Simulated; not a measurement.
# LDA, PBE, PBEsol and r²SCAN on AlAs

```
Al As
1.0
     0.00000    2.83040    2.83040
     2.83040    0.00000    2.83040
     2.83040    2.83040    0.00000
Al As
1 1
Direct
  0.00000 0.00000 0.00000
  0.75000 0.75000 0.75000
```

Atoms are numbered in the order listed.

The cell is COD entry 1540257, as deposited and not checked against the literature; nothing was relaxed.

One fixed cell is solved with several functionals by all-electron LAPW, scalar-relativistically. A positive pressure means that the functional wants a larger cell.

Settings: a Γ-centred 10×10×10 k mesh, Fermi–Dirac smearing of 0.05 eV, basis error target 0.5 meV/atom, no spin polarisation.

**Question.** Order the settings by the pressure that they give at this fixed cell, lowest first.
A. r²SCAN
B. LDA
C. PBEsol
D. PBE

**Answer.** B (-1.23 GPa), C (0.52 GPa), A (0.73 GPa), D (2.57 GPa).

```tsv
setting	P (GPa)	gap over the k mesh and a high-symmetry path (eV)	lowest level at Γ above −25 eV, from the valence-band top or, without a gap, the Fermi level (eV)
PBE	2.57	1.44	-11.87
LDA	-1.23	1.35	-11.91
PBEsol	0.52	1.33	-11.89
r²SCAN	0.73	1.80	-12.33
```

Time and hardware: 4 timed runs behind this (inputs of 2 atoms) took 16 to 28 s of wall time each, on one thread (processor not recorded). The program was a development build.
